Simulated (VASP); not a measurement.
Crystal: YC2.

```xyz
3
Lattice="-1.8385 1.8385 3.0941 1.8385 -1.8385 3.0941 1.8385 1.8385 -3.0941" Properties=species:S:1:pos:R:3 pbc="T T T"
Y     0.0000    0.0000    0.0000
C     0.0000    0.0000    3.7432
C     0.0000    0.0000    2.4450
```

Base run:

| Quantity | Value |
| --- | --- |
| Program | VASP 6.6.1 |
| Functional | r2SCAN |
| Potentials or basis | VASP PAW PBE potentials, release 64 (Y_sv, C) |
| Cutoff | 520 eV |
| k mesh | 10 × 10 × 10 |
| Occupations | fermi-dirac, width 0.05 eV |
| Spin | no spin polarisation |
| Hubbard terms | Y d U = 3 eV |

Its results: band gap on the k mesh none (metal or under the smearing width); pressure 5.2 GPa; largest force 0.177 eV/Å.

Question: After a change of settings the same cell gave: band gap on the k mesh none (metal or under the smearing width); pressure 7.1 GPa; largest force 0.175 eV/Å. Which change was it?
A. hubbard terms from Y d U = 3 eV to none
B. hubbard terms from Y d U = 3 eV to Y d U = 6 eV
C. hubbard terms from Y d U = 3 eV to Y d U = 4 eV

Answer: C.

Caveats: the PAW data sets were made with another functional, which shifts forces and pressure a little; U without spin polarisation on a metal has little footing; the U is typed as a test and isn't derived for this compound.

Wall times with 3 atoms in the input: r2SCAN+U single point (6 runs), 4.5 to 5.1 min each; r2SCAN single point, 4.7 min. They ran on one MPI rank of AMD EPYC 9R45 (Zen 5). Launch command: `mpirun -np 1 vasp_std > vasp.out`. This isn't a like-for-like benchmark. The hosts were shared, so the times are rough.
